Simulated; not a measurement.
## KPH₂O₄: what each run costs

Cell: 16 atoms, space group Fdd2, a = 6.295 Å, b = 6.257 Å, c = 7.414 Å, α = 54.03°, β = 53.56°, γ = 72.41°.

All runs are DFT with the program on 1 thread of Arm Neoverse V2 (aarch64; 8 cores open to the job, memory cap 3.0 GiB, no GPU), a shared host.

Problem. Rank the runs by wall time, shortest first.
A. relaxation of the ions, PBE, 420 eV, 5×5×5 k-points, smearing 0.02 eV
B. single point, PBE, 420 eV, 5×5×5 k-points, smearing 0.02 eV
C. single point at relaxed positions, r2SCAN, 500 eV, 5×5×5 k-points, smearing 0.02 eV

Solution. B (33 s, 0.5 GiB), C (69 s, 1 GiB), A (1.7 min, 0.58 GiB).
